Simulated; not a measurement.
# TiP (P6_3/mmc): further runs

The runs below take TiP through relaxation of cell and atoms, with r2SCAN+U.

All numbers are computed with an electronic-structure code; they aren't measurements. Logs are shortened: lines on timing, memory, paths and dates and some standing lists are left out, and cuts for length are marked.

### Step 1. The structure

The structure is hexagonal, space group P6_3/mmc (No. 194). Conventional cell: a = 4.234 Å, b = 4.234 Å, c = 4.871 Å, α = 90.00°, β = 90.00°, γ = 120.00°. Ti (site symmetry -6m2) has 5 P at 2.44 Å as nearest neighbours. P (site symmetry -6m2) has 5 Ti at 2.44 Å as nearest neighbours.

The cell comes from a database or a generator and needn't be the stable form of this composition.

### Step 2. Relaxation of cell and atoms, r2SCAN+U

input.yaml reads:

```yaml
crystal:
  lattice:
    - [4.2339101657, 0.0, 0.0]
    - [-2.1169550828, 3.6666737608, 0.0]
    - [0.0, 0.0, 4.870924]
  atoms:
    - { symbol: Ti, position: [0.3333333333, 0.6666666667, 0.25] }
    - { symbol: Ti, position: [0.6666666667, 0.3333333333, 0.75] }
    - { symbol: P, position: [0.6666666667, 0.3333333333, 0.25] }
    - { symbol: P, position: [0.3333333333, 0.6666666667, 0.75] }
hamiltonian:
  xc: r2scan
  pseudopotentials: { kind: paw }
  hubbard: { sites: [{ species: Ti, l: d, u_eff: 3.0 }] }
kpoints:
  mp_grid: { grid: [7, 7, 6] }
scf:
  occupations: { method: fermi_dirac, width: 0.05 }
output:
  forces: true
  stress: true
  eigenvalues: true
relax:
  f_tol: 0.01
  max_steps: 40
  cell: { stress_tol: 0.05 }
```

Potentials or basis: built-in PAW.

The run is started by

```console
dft run input.yaml --threads 2 --pin off --max-ram 5632MiB --backend cpu --events-out ev --progress --plain --runs-dir out
```

The log of the run:

```text
Warning: RAYON_NUM_THREADS=2 ignored (pool sized by the plan → 2); use --threads N
Ti: projections on atomic orbitals take those of the free atom [Ne] 3s2 3p6 3d2 4s2, of charge +0.00 (hamiltonian.pseudopotentials.projection_atoms); the dataset's partial waves leave at most 4.1e-7 of an orbital's norm unspanned inside its sphere
P: projections on atomic orbitals take those of the free atom [Ne] 3s2 3p3, of charge +0.00 (hamiltonian.pseudopotentials.projection_atoms); the dataset's partial waves leave at most 1.0e-7 of an orbital's norm unspanned inside its sphere
Engine: dft, aarch64-unknown-linux-gnu
Pseudopotentials: kind: paw
Pseudopotential: Ti, paw, valence charge 12, recommended cutoff 500 eV (meta_gga), Ti.paw
Pseudopotential: P, paw, valence charge 5, recommended cutoff 500 eV (meta_gga), P.paw
Functional definition: r2SCAN
  parameter k0 = 0.174
  parameter k1 = 0.065
  parameter a1 = 4.9479
  exchange = r2scan_x(k0 = k0, k1 = k1, a1 = a1)
  correlation = r2scan_c
Crystal: 4 atoms, lattice volume = 75.618 Å³
Basis set: ecut = 500 eV, 1907 PW (Γ), exchange–correlation on 128×128×144 points (64 copies of the dense FFT grid, shifted against one another)
Bands: 21, of which v1, the nominal top of the filled ones, is band 17 counted from 1 (16 counted from 0)
Symmetry: 24 space group operations
Space group: P63/mmc (ITA 194), of the structure as read, at distance tolerance 4.2e-5 Å
k-points: 32 of 294
Non-local potential: Ti, projectors of the file, l = 0: 3, l = 1: 2, l = 2: 3, l = 3: 1
Non-local potential: P, projectors of the file, l = 0: 2, l = 1: 2, l = 2: 2
PAW form: soft (Blöchl's): semilocal exchange-correlation on the pseudo side does not see the compensation charge
PAW frozen core: Ti, regenerated for the run's functional (the file was generated under x = pbe(κ = 0.804, μ = 0.2195149727645171), c = pbe(β = 0.06672455060314922))
PAW frozen core: P, regenerated for the run's functional (the file was generated under x = pbe(κ = 0.804, μ = 0.2195149727645171), c = pbe(β = 0.06672455060314922))
PAW one-centre angular grid: Ti, 590 points (default); XC on 160 Gauss nodes
PAW one-centre angular grid: P, 302 points (default); XC on 160 Gauss nodes
Initial density: superposition of atomic densities (chi_scale 0.1, normalization cell, long waves of neutral atoms under a Hubbard term (reshape's long-wave potential 0.00 eV rms, cloud 2.67 Å wide))
Initial wavefunctions: pseudopotential atomic-orbital guess
Functional: x = r2scan, c = r2scan; τ floored in thin density (d = 2e-4 eV/Å³)
SCF iter   1: F=—  HF=-6525.488554 eV  |F-HF|=—  |Δ(HF+E_count)|=         —  Δρ=5.94e-2  dr2=3.80e0  dr2_τ=1.13e-1  ethr=3.10e-3  ⟨swp⟩=6.5  Hψ=3570  notcnv=0
preconditioner: auto → Kerker (q_TF=auto, 2.388 Å⁻¹)  [metal: Δε(μ)=0.071 eV  Ē_g=6.896 eV  σ=0.050 eV  W_gap=0.34  n_scr=20 (ndim 8)  ℏωp=18.1 eV  f_vac=0.000  D(μ)=3.81/eV (n_scr^D=28)]
SCF iter   2: F=—  HF=-6525.039970 eV  |F-HF|=—  |Δ(HF+E_count)|=   4.49e-1  Δρ=2.58e-2  dr2=6.49e-1  dr2_τ=4.86e-2  ethr=3.10e-3  ⟨swp⟩=3.3  Hψ=1671  notcnv=0
SCF iter   3: F=—  HF=-6525.177707 eV  |F-HF|=—  |Δ(HF+E_count)|=   1.38e-1  Δρ=1.64e-2  dr2=3.06e-1  dr2_τ=4.79e-3  ethr=1.91e-3  ⟨swp⟩=2.1  Hψ=844  notcnv=0
SCF iter   4: F=—  HF=-6525.243383 eV  |F-HF|=—  |Δ(HF+E_count)|=   6.57e-2  Δρ=5.06e-3  dr2=4.57e-2  dr2_τ=5.78e-4  ethr=9.00e-4  ⟨swp⟩=2.9  Hψ=1078  notcnv=0
SCF iter   5: F=—  HF=-6525.245512 eV  |F-HF|=—  |Δ(HF+E_count)|=   2.13e-3  Δρ=1.95e-3  dr2=3.83e-3  dr2_τ=1.20e-4  ethr=1.34e-4  ⟨swp⟩=2.6  Hψ=1141  notcnv=0
SCF iter   6: F=—  HF=-6525.246407 eV  |F-HF|=—  |Δ(HF+E_count)|=   8.95e-4  Δρ=6.90e-4  dr2=5.49e-4  dr2_τ=1.71e-5  ethr=1.13e-5  ⟨swp⟩=2.2  Hψ=1125  notcnv=0
SCF iter   7: F=—  HF=-6525.246404 eV  |F-HF|=—  |Δ(HF+E_count)|=   2.95e-6  Δρ=1.03e-4  dr2=5.14e-6  dr2_τ=5.90e-7  ethr=1.62e-6  ⟨swp⟩=2.1  Hψ=903  notcnv=0
SCF iter   8: F=—  HF=-6525.246413 eV  |F-HF|=—  |Δ(HF+E_count)|=   9.05e-6  Δρ=4.73e-5  dr2=1.51e-6  dr2_τ=6.81e-8  ethr=1.51e-8  ⟨swp⟩=2.5  Hψ=1018  notcnv=0
SCF iter   9: F=-6525.246414 eV  HF=-6525.246414 eV  |F-HF|=1.12e-8  |Δ(HF+E_count)|=   7.75e-7  Δρ=1.09e-5  dr2=8.00e-8  dr2_τ=3.10e-9  ethr=2.94e-10  ⟨swp⟩=4.8  Hψ=3683  notcnv=0
SCF 1 converged in 9 iterations: F = -6525.246414 eV  dr2 = 8.00e-8
relax step   1: F+E_penalty+E_count = -6525.24641408 eV  Δ(F+E_penalty+E_count) = +0.000e0 eV  max|allowed force component| = 9.975e-18 eV/Å  Δτ_max = 0.0000 Å  P = +2.248 GPa  Ω = 75.618 Å³  (9 SCF iters, dr2 threshold 1.00e-7 eV, accepted)
Crystal: 4 atoms, lattice volume = 77.058 Å³
Basis set: ecut = 500 eV, 1967 PW (Γ), exchange–correlation on 128×128×144 points (64 copies of the dense FFT grid, shifted against one another)
[... 20 lines left out ...]
SCF iter   4: F=—  HF=-6525.256885 eV  |F-HF|=—  |Δ(HF+E_count)|=   2.56e-8  Δρ=1.92e-5  dr2=3.30e-7  dr2_τ=1.42e-8  ethr=4.75e-9  ⟨swp⟩=2.2  Hψ=849  notcnv=0
SCF iter   5: F=-6525.256885 eV  HF=-6525.256885 eV  |F-HF|=6.07e-8  |Δ(HF+E_count)|=   1.21e-7  Δρ=9.67e-6  dr2=9.86e-8  dr2_τ=7.36e-9  ethr=9.40e-10  ⟨swp⟩=6.8  Hψ=3031  notcnv=0
SCF 3 converged in 5 iterations: F = -6525.256885 eV  dr2 = 9.86e-8
relax step   3: F+E_penalty+E_count = -6525.25688485 eV  Δ(F+E_penalty+E_count) = -7.842e-5 eV  max|allowed force component| = 1.243e-17 eV/Å  Δτ_max = 0.0000 Å  P = +0.009 GPa  Ω = 77.208 Å³  energy of the carried Pulay correction = -5.048e-4 eV  (5 SCF iters, dr2 threshold 3.19e-7 eV, accepted)
Initial wavefunctions: pseudopotential atomic-orbital guess (no wavefunctions were taken with the density)
iter 1 solved again at ethr=7.74e-9 eV; its pass at ethr=3.10e-3 eV (dr2=2.63e-6 eV) is discarded
SCF iter   1: F=—  HF=-6525.257406 eV  |F-HF|=—  |Δ(HF+E_count)|=         —  Δρ=6.69e-5  dr2=2.02e-7  dr2_τ=1.30e-6  ethr=7.74e-9  ⟨swp⟩=5.2  Hψ=5867  notcnv=0
preconditioner: auto → Kerker (q_TF=auto, 2.380 Å⁻¹)  [metal: Δε(μ)=0.066 eV  Ē_g=6.189 eV  σ=0.050 eV  W_gap=0.31  n_scr=20 (ndim 8)  ℏωp=17.9 eV  f_vac=0.004  D(μ)=3.77/eV (n_scr^D=28)]
SCF iter   2: F=—  HF=-6525.257420 eV  |F-HF|=—  |Δ(HF+E_count)|=   1.43e-5  Δρ=3.46e-5  dr2=7.66e-8  dr2_τ=2.49e-7  ethr=5.93e-10  ⟨swp⟩=2.1  Hψ=1145  notcnv=0
SCF iter   3: F=—  HF=-6525.257425 eV  |F-HF|=—  |Δ(HF+E_count)|=   4.54e-6  Δρ=1.00e-5  dr2=1.38e-8  dr2_τ=1.87e-8  ethr=2.25e-10  ⟨swp⟩=2.2  Hψ=1037  notcnv=0
SCF iter   4: F=—  HF=-6525.257425 eV  |F-HF|=—  |Δ(HF+E_count)|=   3.47e-7  Δρ=1.55e-6  dr2=3.41e-9  dr2_τ=9.76e-11  ethr=4.05e-11  ⟨swp⟩=2.2  Hψ=1185  notcnv=0
SCF iter   5: F=—  HF=-6525.257425 eV  |F-HF|=—  |Δ(HF+E_count)|=   1.46e-9  Δρ=4.75e-7  dr2=2.81e-10  dr2_τ=8.43e-12  ethr=1.00e-11  ⟨swp⟩=2.0  Hψ=921  notcnv=0
SCF iter   6: F=-6525.257425 eV  HF=-6525.257425 eV  |F-HF|=2.18e-11  |Δ(HF+E_count)|=  9.73e-11  Δρ=1.82e-7  dr2=3.75e-11  dr2_τ=1.63e-12  ethr=1.00e-12  ⟨swp⟩=5.3  Hψ=3169  notcnv=0
SCF 4 converged in 6 iterations: F = -6525.257425 eV  dr2 = 3.75e-11
relax step   4: F+E_penalty+E_count = -6525.25742535 eV  Δ(F+E_penalty+E_count) = -5.405e-4 eV  max|allowed force component| = 1.619e-17 eV/Å  Δτ_max = 0.0000 Å  P = +0.011 GPa  Ω = 77.208 Å³  stress off target by 4.95e-2 GPa  SCF on the basis re-selected at this cell (its energy is not comparable with the rows above)  (6 SCF iters)
basis re-selected at this cell: Δ(F+E_penalty+E_count) = -5.405e-4 eV, ΔP = +0.002 GPa vs the last step (what re-selecting the basis moved, of the pressure what is left beyond the Pulay correction that the steps carried, after the strain that the cell walked since its last selection, with what the two solves' SCF thresholds leave and, on support functions, any second-order correction that the steps lacked; it is no measure of the basis error at this ecutwfc). This SCF's stress stands 4.95e-2 GPa from its target on what of the cell is left free (relax.cell.stress_tol is 5.00e-2 GPa) and its largest allowed force component is 1.62e-17 eV/Å (relax.f_tol is 1.00e-2 eV/Å): within both
SCF converged after 6 iterations
Free energy (F): -6525.257425 eV
Harris-Foulkes:  -6525.257425 eV  (|F-HF|=2.18e-11)
Internal energy: -6525.226269 eV  (E = F + TS)
E sigma→0 (E₀):  -6525.241847 eV
Entropy (-TS):   -0.031157 eV (-7.789 meV/atom)
Fermi energy:    9.930414 eV
--- Per-component energies (eV) ---
  E_band       = -424.943249
  E_kinetic    = 687.497547
  E_local      = -2366.166849  (includes V_loc(G=0)·N_el)
  E_nonlocal   = 81.156554
  E_hartree    = 959.355626
  E_xc         = -304.997739
  E_vxc        = -398.820178  (∫ρ·V_xc dr)
  E_hubbard    = 5.893487  (on-site DFT+U / exact-exchange correction)
  E_vhub       = 3.371207  (the Hubbard potential's part of the band-sum identity)
  E_paw        = -3264.612196  (= ΣΔE_a)
  E_vpaw       = -374.788050  (= ΣTr[D̂ρ^β])
  E_aug_tail   = 0.000178  (compensation charges beyond the density's cutoff)
  E_vtau       = 24.095300  (kinetic-family band-sum trace: ∫τ·v_τ [+ j·A + Jᵃ·Aᵃ] dr)
  E_ewald      = -2322.664277
  E_core_change = -0.688599  (= ΣΔE_core)
  E_smearing   = -0.031157  (= −TS)
  E_closure    = 0.000000  (closes the sum)
  Σ components = -6525.257425   (vs F -6525.257425, Δ=0.00e0)
--- Forces (eV/Å), atoms counted from 1 ---
  atom   1  Ti     0.00000000    -0.00000000     0.00000000
  atom   2  Ti    -0.00000000     0.00000000     0.00000000
  atom   3  P      0.00000000     0.00000000     0.00000000
  atom   4  P     -0.00000000     0.00000000     0.00000000
  max |Σ_I F_I| component: 9.25e-18 eV/Å
--- Stress (GPa, compression-positive) ---
       -0.008256       0.000000       0.000000
       -0.000000      -0.008256       0.000000
        0.000000       0.000000       0.049492
  P = ⅓ Tr σ = 0.0110 GPa (0.110 kbar)
--- Band table (eV; the first three rows and the last of 32) ---
  k-point 0: bands = ["-50.6068", "-50.5919", "-25.8602", "-25.8602", "-25.8193", "-25.8193", "-25.7732", "-25.6742", "-3.0009", "-0.7433", "5.1481", "6.0162", "6.0162", "6.8297", "6.8297", "9.4520", "9.6882", "9.6882", "10.0968", "11.5835", "11.5835"]
  k-point 1: bands = ["-50.6058", "-50.5929", "-25.8574", "-25.8574", "-25.8220", "-25.8220", "-25.7675", "-25.6818", "-2.8373", "-0.8362", "5.0033", "6.0186", "6.0186", "6.6824", "6.6824", "8.2265", "9.9771", "9.9771", "10.8774", "11.6467", "11.6467"]
  k-point 2: bands = ["-50.6030", "-50.5955", "-25.8499", "-25.8499", "-25.8295", "-25.8295", "-25.7514", "-25.7020", "-2.3832", "-1.1760", "4.9866", "6.0530", "6.0530", "6.4003", "6.4003", "6.7223", "10.6291", "10.6291", "11.5872", "11.6488", "11.6488"]
  k-point 31: bands = ["-50.5981", "-50.5981", "-25.8670", "-25.8670", "-25.8460", "-25.8460", "-25.7103", "-25.7103", "-1.0126", "-1.0126", "4.2238", "4.2238", "5.9605", "5.9605", "6.8946", "6.8946", "9.8482", "9.8482", "11.2437", "11.2437", "11.8644"]
Occupation matrices written to <dir>
--- Relaxed structure (3 steps of the walk, 3 accepted, 1 SCFs on fresh bases) ---
  F+E_penalty+E_count = -6525.25742535 eV   max|allowed force component| = 1.619e-17 eV/Å   (the final SCF, on the basis selected at the relaxed cell)
  cell:  # Å, volume = 77.2082 Å³
    - [4.264319551127123, -2.907485517796836e-11, 0.0]
    - [-2.132159775538382, 3.693009061145281, 0.0]
    - [0.0, 0.0, 4.902677965818923]
  atoms:
    - { symbol: Ti, position: [0.3333333333333332, 0.6666666666666665, 0.24999999999999997] }
    - { symbol: Ti, position: [0.6666666666666667, 0.33333333333333326, 0.75] }
    - { symbol: P, position: [0.6666666666666667, 0.33333333333333326, 0.24999999999999997] }
    - { symbol: P, position: [0.3333333333333332, 0.6666666666666665, 0.75] }
```

Run time: 20 s. Hardware: 2 threads of Arm Neoverse V2, shared host; peak memory 0.6 GiB.

Results:

```
Free energy                            : -6525.2574 eV
Relaxed volume                         : 19.30 Å³/atom
Relaxed cell                           : a = 4.264 Å, b = 4.264 Å, c = 4.903 Å, α = 90.00°, β = 90.00°, γ = 120.00°
Space group after relaxing (to 0.05 Å) : P6_3/mmc (No. 194)
Energy gained by relaxing              : 2.8 meV/atom
Ionic steps                            : 4
Pressure after relaxing                : 0.0 GPa
Band gap on the k mesh                 : none (metal or under the smearing width)
```

Step by step:
```tsv
step	energy change (eV)	largest force (eV/Å)	volume (Å³)
1	0.0000	0.0000	75.62
2	-0.0104	0.0000	77.06
3	-0.0105	0.0000	77.21
4	-0.0110	0.0000	77.21
```

Final structure:
```
Ti P
1.0
     4.26432    0.00000    0.00000
    -2.13216    3.69301    0.00000
     0.00000    0.00000    4.90268
Ti P
2 2
Direct
  0.33333 0.66667 0.25000
  0.66667 0.33333 0.75000
  0.66667 0.33333 0.25000
  0.33333 0.66667 0.75000
```

Eigenvalues of the final occupation matrices:
| site | spin | trace | eigenvalues |
| --- | --- | --- | --- |
| site 1 | 1 | 1.40 | 0.23 0.23 0.26 0.26 0.42 |
| site 2 | 1 | 1.40 | 0.23 0.23 0.26 0.26 0.42 |

Caveat: the plane-wave basis is chosen anew once the cell has moved, so the energies of steps on either side of that aren't comparable; U without spin polarisation on a metal has little footing; the PAW data sets come from PBE, with cores solved anew for the run's functional, which leaves a small shift of forces and pressure; the U is typed as a test and isn't derived for this compound.

### Step 3. Relaxation of cell and atoms, r2SCAN+U

input.yaml, as its differences from that of step 2:

```diff
@@ -13,3 +13,3 @@
   pseudopotentials: { kind: paw }
-  hubbard: { sites: [{ species: Ti, l: d, u_eff: 3.0 }] }
+  hubbard: { sites: [{ species: Ti, l: d, u_eff: 4.0 }] }
 kpoints:
@@ -22,2 +22,6 @@
   eigenvalues: true
+  write_density: true
+  write_potential: true
+  elf: true
+  volumetric_format: npy
 relax:
```

Potentials or basis: built-in PAW.

The run is started by

```console
dft run input.yaml --threads 2 --pin off --max-ram 5632MiB --backend cpu --events-out ev --progress --plain --runs-dir out
```

Run time: 28 s. Hardware: 2 threads of Arm Neoverse V2, shared host; peak memory 0.6 GiB.

Results (log left out):

```
Free energy                            : -6523.3183 eV
Relaxed volume                         : 19.55 Å³/atom
Relaxed cell                           : a = 4.281 Å, b = 4.281 Å, c = 4.927 Å, α = 90.00°, β = 90.00°, γ = 120.00°
Space group after relaxing (to 0.05 Å) : P6_3/mmc (No. 194)
Energy gained by relaxing              : 6.9 meV/atom
Ionic steps                            : 5
Pressure after relaxing                : 0.0 GPa
Band gap on the k mesh                 : none (metal or under the smearing width)
```

Step by step:
| step | energy change (eV) | largest force (eV/Å) | volume (Å³) |
| --- | --- | --- | --- |
| 1 | 0.0000 | 0.0000 | 75.62 |
| 2 | -0.0264 | 0.0000 | 77.89 |
| 3 | -0.0269 | 0.0000 | 78.19 |
| 4 | -0.0269 | 0.0000 | 78.21 |
| 5 | -0.0278 | 0.0000 | 78.21 |

Final structure:
```
CELL_PARAMETERS angstrom
4.28138 0.00000 0.00000
-2.14069 3.70779 0.00000
0.00000 0.00000 4.92704
ATOMIC_POSITIONS crystal
Ti 0.33333 0.66667 0.25000
Ti 0.66667 0.33333 0.75000
P 0.66667 0.33333 0.25000
P 0.33333 0.66667 0.75000
```

Levels at points of the mesh, in eV from the Fermi level:
```csv
k point,band 15,band 16,band 17,band 18,band 19,band 20
"(0.00, 0.00, 0.00)",-3.15,-0.76,-0.06,-0.06,-0.02,1.78
"(0.00, 0.00, -0.50)",-3.78,-3.78,1.44,1.44,1.44,1.44
```

Eigenvalues of the final occupation matrices:
```csv
site,spin,trace,eigenvalues
site 1,1,1.38,0.20 0.20 0.27 0.27 0.45
site 2,1,1.38,0.20 0.20 0.27 0.27 0.45
```

Caveat: the plane-wave basis is chosen anew once the cell has moved, so the energies of steps on either side of that aren't comparable; U without spin polarisation on a metal has little footing; the PAW data sets come from PBE, with cores solved anew for the run's functional, which leaves a small shift of forces and pressure; the U is typed as a test and isn't derived for this compound.
